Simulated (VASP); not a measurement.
# MgPd3 (Pm-3m) in VASP: a series of runs, part 3 of 3

VASP 6.6.1. The steps go on from the part before.

## 4. Single point, PBE+D3(BJ)

This run uses another cell than the first one, of 14.94 Å³/atom, 0.955 times its volume.

Contents of INCAR:

```
ALGO = Normal
EDIFF = 1E-7
ENCUT = 520
GGA = PE
ISIF = 2
ISMEAR = 0
IVDW = 12
LASPH = True
LCHARG = False
LREAL = False
LWAVE = False
NBANDS = 24
NELM = 100
PREC = Accurate
SIGMA = 0.1
```

Contents of KPOINTS:

```
Automatic mesh
0
Gamma
  10 10 10
  0.5 0.5 0.5
```

Contents of POSCAR:

```
MgPd3
1.0
    3.9094727960      0.0000000000      0.0000000000
    0.0000000000      3.9094727960      0.0000000000
    0.0000000000      0.0000000000      3.9094727960
Mg Pd
1 3
Direct
    0.0000000000      0.0000000000      0.0000000000
    0.0000000000      0.5000000000      0.5000000000
    0.5000000000      0.5000000000      0.0000000000
    0.5000000000      0.0000000000      0.5000000000
```

Potentials or basis: VASP PAW PBE potentials, release 64 (Mg, Pd).

The run is started by

```
cat potpaw_PBE.64/Mg/POTCAR potpaw_PBE.64/Pd/POTCAR > POTCAR
mpirun -np 1 vasp_std > vasp.out
```

OUTCAR:

```text
EDIFF = 1E-7
   ENCUT = 520
   GGA = PE
   ISIF = 2
   ISMEAR = 0
   IVDW = 12
   LASPH = True
   LREAL = False
   NELM = 100
   PREC = Accurate
 IVDW          = 12

 ion  position               nearest neighbor table
   1  0.000  0.000  0.000-   2 2.76   3 2.76   4 2.76   2 2.76   4 2.76   2 2.76   3 2.76   2 2.76
                             3 2.76   4 2.76   4 2.76   3 2.76
   2  0.000  0.500  0.500-   1 2.76   3 2.76   4 2.76   1 2.76   3 2.76   1 2.76   4 2.76   1 2.76
                             3 2.76   4 2.76   3 2.76   4 2.76
   3  0.500  0.500  0.000-   1 2.76   2 2.76   4 2.76   2 2.76   4 2.76   1 2.76   4 2.76   4 2.76
                             1 2.76   2 2.76   2 2.76   1 2.76
   4  0.500  0.000  0.500-   1 2.76   2 2.76   3 2.76   1 2.76   3 2.76   2 2.76   3 2.76   3 2.76
                             1 2.76   2 2.76   1 2.76   2 2.76

  LATTYP: Found a simple cubic cell.
 ALAT       =     3.9094727960

  Lattice vectors:

 A1 = (   3.9094727960,   0.0000000000,   0.0000000000)
 A2 = (   0.0000000000,   3.9094727960,   0.0000000000)
 A3 = (   0.0000000000,   0.0000000000,   3.9094727960)

Analysis of symmetry for initial positions (statically):
=====================================================================
 Subroutine PRICEL returns:
 Original cell was already a primitive cell.

 Routine SETGRP: Setting up the symmetry group for a
 simple cubic supercell.

 Subroutine GETGRP returns: Found 48 space group operations
 (whereof 48 operations were pure point group operations)
 out of a pool of 48 trial point group operations.

The static configuration has the point symmetry O_h .

Analysis of symmetry for dynamics (positions and initial velocities):
=====================================================================
 Subroutine PRICEL returns:
 Original cell was already a primitive cell.

 Routine SETGRP: Setting up the symmetry group for a
 simple cubic supercell.

 Subroutine GETGRP returns: Found 48 space group operations
 (whereof 48 operations were pure point group operations)
 out of a pool of 48 trial point group operations.

The dynamic configuration has the point symmetry O_h .

 Subroutine INISYM returns: Found 48 space group operations
 (whereof 48 operations are pure point group operations),
 and found     1 'primitive' translations

----------------------------------------------------------------------------------------

                                     Primitive cell

  volume of cell :      59.7523

  direct lattice vectors                    reciprocal lattice vectors
     3.909472796  0.000000000  0.000000000     0.255788965  0.000000000  0.000000000
     0.000000000  3.909472796  0.000000000     0.000000000  0.255788965  0.000000000
     0.000000000  0.000000000  3.909472796     0.000000000  0.000000000  0.255788965

  length of vectors
     3.909472796  3.909472796  3.909472796     0.255788965  0.255788965  0.255788965

  position of ions in fractional coordinates (direct lattice)
     0.000000000  0.000000000  0.000000000
     0.000000000  0.500000000  0.500000000
     0.500000000  0.500000000  0.000000000
     0.500000000  0.000000000  0.500000000

  ion indices of the primitive-cell ions
   primitive index   ion index
                 1           1
                 2           2
                 3           3
                 4           4

[... 30 lines left out ...]
  0.250000  0.050000  0.050000     24.000000
  0.350000  0.050000  0.050000     24.000000
  0.450000  0.050000  0.050000     24.000000
  0.150000  0.150000  0.050000     24.000000
[... 16 lines left out ...]
  0.350000  0.350000  0.150000     24.000000
  0.450000  0.350000  0.150000     48.000000
 [... further k-points ...]
   k-points           NKPTS =     35   k-points in BZ     NKDIM =     35   number of bands    NBANDS=     24
   number of dos      NEDOS =    301   number of ions     NIONS =      4
   total plane-waves  NPLWV =  27000
   dimension x,y,z NGX =    30 NGY =   30 NGZ =   30
   dimension x,y,z NGXF=    60 NGYF=   60 NGZF=   60
   ions per type =               1   3
   NGX,Y,Z   is equivalent  to a cutoff of  12.76, 12.76, 12.76 a.u.
   NGXF,Y,Z  is equivalent  to a cutoff of  25.51, 25.51, 25.51 a.u.
 SYSTEM =  unknown system
   PREC   = accura    normal or accurate (medium, high low for compatibility)
   ISTART =      0    job   : 0-new  1-cont  2-samecut
   ICHARG =      2    charge: 1-file 2-atom 10-const
   ISPIN  =      1    spin polarized calculation?
   LNONCOLLINEAR =      F non collinear calculations
   LSORBIT =      F    spin-orbit coupling
   LASPH  =      T    aspherical Exc in radial PAW
   ENCUT  =  520.0 eV  38.22 Ry    6.18 a.u.   7.27  7.27  7.27*2*pi/ulx,y,z
   NELM   =    100;   NELMIN=  2; NELMDL= -5     # of ELM steps
   EDIFF  = 0.1E-06   stopping-criterion for ELM
   LREAL  =      F    real-space projection
   EDIFFG = 0.1E-05   stopping-criterion for IOM
   NSW    =      0    number of steps for IOM
   IBRION =     -1    ionic relax: 0-MD 1-quasi-New 2-CG
   NFREE  =      0    steps in history (QN), initial steepest desc. (CG)
   ISIF   =      2    stress and relaxation
   ISYM   =      2    0-nonsym 1-usesym 2-fastsym
   POTIM  = 0.5000    time-step for ionic-motion
   TEBEG  =    0.0;   TEEND  =   0.0 temperature during run
   PSTRESS=    0.0 pullay stress
   NELECT =      32.0000    total number of electrons
   NUPDOWN=      -1.0000    fix difference up-down
   EMIN   =  10.00;   EMAX   =-10.00  energy-range for DOS
   EFERMI =   0.00;   METHOD = LEGACY
   ISMEAR =     0;   SIGMA  =   0.10  broadening in eV -4-tet -1-fermi 0-gaus
   EFERMI_NEDOS =   21; number of points for ismear=-14 and -15
   IALGO  =     38    algorithm
   IMIX   =      4    mixing-type and parameters
     AMIX     =   0.40;   BMIX     =  1.00
     AMIX_MAG =   1.60;   BMIX_MAG =  1.00
  volume/ion in A,a.u.               =      14.94       100.81
  Fermi-wavevector in a.u.,A,eV,Ry     =   1.329454  2.512304 24.047587  1.767448
  Thomas-Fermi vector in A             =   2.458615
   LORBIT       =      0    0 simple, 1 ext, 2 COOP (PROOUT), +10 PAW based schemes
   GGA     = PE    functional components
   LHFCALC =     F    Hartree Fock is set to
   AEXX    =    0.0000 exact exchange contribution
   IVDW    =    12    specifies the selected vdW correction
   LEPSILON=     F    determine dielectric tensor
   LRPA    =     F    only Hartree local field effects (RPA)
 non-spin polarized calculation
 Gauss-broadening in eV      SIGMA  =   0.10
  energy-cutoff  :      520.00
  volume of cell :       59.75
 maximum number of plane-waves:      1623
 NGX is ok and might be reduce to    30
   NGX = 15   NGY = 15   NGZ = 15

 number of electron      32.0000027 magnetization

 Free energy of the ion-electron system (eV)
  ---------------------------------------------------
  ext. energy  EPLUGINS =         0.00000000
  ---------------------------------------------------
  free energy    TOTEN  =       -19.01766214 eV

  energy without entropy =      -18.99516789  energy(sigma->0) =      -19.00641501

 E-fermi :   8.3071     XC(G=0): -12.2719

 val. band max:        8.3015444349   @ k =   0.3500   0.1500   0.0500
 cond. band min:       8.3096729524   @ k =   0.3500   0.3500   0.3500
 fundamental gap:      0.0081285175
 Fermi energy:         8.3071137695

 k-point     1 :       0.0500    0.0500    0.0500
  band No.  band energies     occupation
      1       1.0890      2.00000
      2       3.0470      2.00000
      3       3.9266      2.00000
      4       3.9549      2.00000
      5       3.9549      2.00000
      6       4.0317      2.00000
[... 637 lines left out ...]
     23      18.7317      0.00000
     24      19.9551      0.00000

 [... further k-points ...]

------------------------ aborting loop because EDIFF is reached ----------------------------------------

 Edisp (eV)   -2.38191

 E8    (eV) :    -1.0510

  FORCE on cell =-STRESS in cart. coord.  units (eV):
  Direction    XX          YY          ZZ          XY          YZ          ZX
  --------------------------------------------------------------------------------------
  -------------------------------------------------------------------------------------
  Total      -0.10852    -0.10852    -0.10852     0.00000    -0.00000     0.00000
  in kB      -2.90984    -2.90984    -2.90984     0.00000    -0.00000     0.00000
  external pressure =       -2.91 kB  Pullay stress =        0.00 kB

 VOLUME and BASIS-vectors are now :
 -----------------------------------------------------------------------------
  energy-cutoff  :      520.00
  volume of cell :       59.75
      direct lattice vectors                 reciprocal lattice vectors
     3.909472796  0.000000000  0.000000000     0.255788965  0.000000000  0.000000000
     0.000000000  3.909472796  0.000000000     0.000000000  0.255788965  0.000000000
     0.000000000  0.000000000  3.909472796     0.000000000  0.000000000  0.255788965

 POSITION                                       TOTAL-FORCE (eV/Angst)
 -----------------------------------------------------------------------------------
      0.00000      0.00000      0.00000         0.000000      0.000000      0.000000
      0.00000      1.95474      1.95474         0.000000      0.000000      0.000000
      1.95474      1.95474      0.00000         0.000000      0.000000      0.000000
      1.95474      0.00000      1.95474         0.000000      0.000000      0.000000
 -----------------------------------------------------------------------------------
    total drift:                                0.000000      0.000000     -0.000000

  FREE ENERGIE OF THE ION-ELECTRON SYSTEM (eV)
  ---------------------------------------------------
  free  energy   TOTEN  =       -21.3995749537 eV

  energy  without entropy=      -21.3770807102  energy(sigma->0) =      -21.38832783
```

OSZICAR:

```text
N       E                     dE             d eps       ncg     rms          rms(c)
DAV:   1     0.186195867880E+03    0.18620E+03   -0.15741E+04  1696   0.126E+03
DAV:   2    -0.157636767753E+02   -0.20196E+03   -0.18629E+03  1784   0.281E+02
DAV:   3    -0.197558698072E+02   -0.39922E+01   -0.39548E+01  2064   0.434E+01
DAV:   4    -0.197841053968E+02   -0.28236E-01   -0.28232E-01  1944   0.347E+00
DAV:   5    -0.197845799788E+02   -0.47458E-03   -0.47458E-03  2120   0.513E-01    0.108E+01
DAV:   6    -0.191459535768E+02    0.63863E+00   -0.25629E+00  1856   0.137E+01    0.486E+00
DAV:   7    -0.190486563924E+02    0.97297E-01   -0.18178E-01  1816   0.369E+00    0.299E+00
DAV:   8    -0.190180776131E+02    0.30579E-01   -0.28477E-02  2024   0.119E+00    0.254E-01
DAV:   9    -0.190177595909E+02    0.31802E-03   -0.10046E-03  1920   0.186E-01    0.989E-02
DAV:  10    -0.190176631835E+02    0.96407E-04   -0.22086E-04  2000   0.922E-02    0.136E-02
DAV:  11    -0.190176638787E+02   -0.69524E-06   -0.91282E-06  2008   0.216E-02    0.984E-03
DAV:  12    -0.190176621065E+02    0.17722E-05   -0.76727E-07  2024   0.771E-03    0.886E-04
DAV:  13    -0.190176621358E+02   -0.29249E-07   -0.38391E-08  1192   0.168E-03
   1 F= -.21399575E+02 E0= -.21388328E+02  d E =-.224942E-01
```

stdout:

```text
POSCAR found type information on POSCAR MgPd
 POSCAR found :  2 types and       4 ions
 scaLAPACK will be used
 LDA part: xc-table for (Slater+PW92), standard interpolation
 POSCAR, INCAR and KPOINTS ok, starting setup
 FFT: planning ... GRIDC
 FFT: planning ... GRID_SOFT
 FFT: planning ... GRID
 WAVECAR not read
 entering main loop
```

Run time: 26 s. Hardware: 1 thread of AMD EPYC 9R45 (Zen 5), shared host; peak memory 0.17 GiB.

Results:

```yaml
Free_energy: -21.3996 eV
Pressure: -0.3 GPa
Band_gap_on_the_k_mesh: none (metal or under the smearing width)
Dispersion_energy_per_atom: -0.595 eV
```

Levels at points of the mesh, in eV from the Fermi level:
```tsv
k point	band 12	band 13	band 14	band 15	band 16	band 17	band 18	band 19	band 20	band 21
(0.05, 0.05, 0.05)	-0.77	-0.15	0.09	0.09	0.26	2.56	2.68	2.68	8.37	8.37
```

Caveat: pairwise dispersion overbinds metals, which lowers pressure and volume.

## 5. The runs side by side

```tsv
task	cell	k mesh	cutoff (eV)	gap on the mesh (eV)	pressure (GPa)
single point	relaxed again under DFT PBE+D3(BJ), scalar-relativistic, plane waves, PAW	10 × 10 × 10	520	none	-0.1
relaxation of cell and atoms	relaxed	10 × 10 × 10	600	none	0.0
single point	Pm-3m, 14.94 Å³/atom	10 × 10 × 10, shifted	520	none	-0.3
```

Alike in all rows: level PBE+D3(BJ); potentials or basis VASP PAW PBE potentials, release 64 (Mg, Pd); no spin polarisation; smearing gaussian 0.1 eV.

Caveats: pairwise dispersion overbinds metals, which lowers pressure and volume.

Total energies depend on the potentials used, so only differences within one code and one set of settings carry meaning.
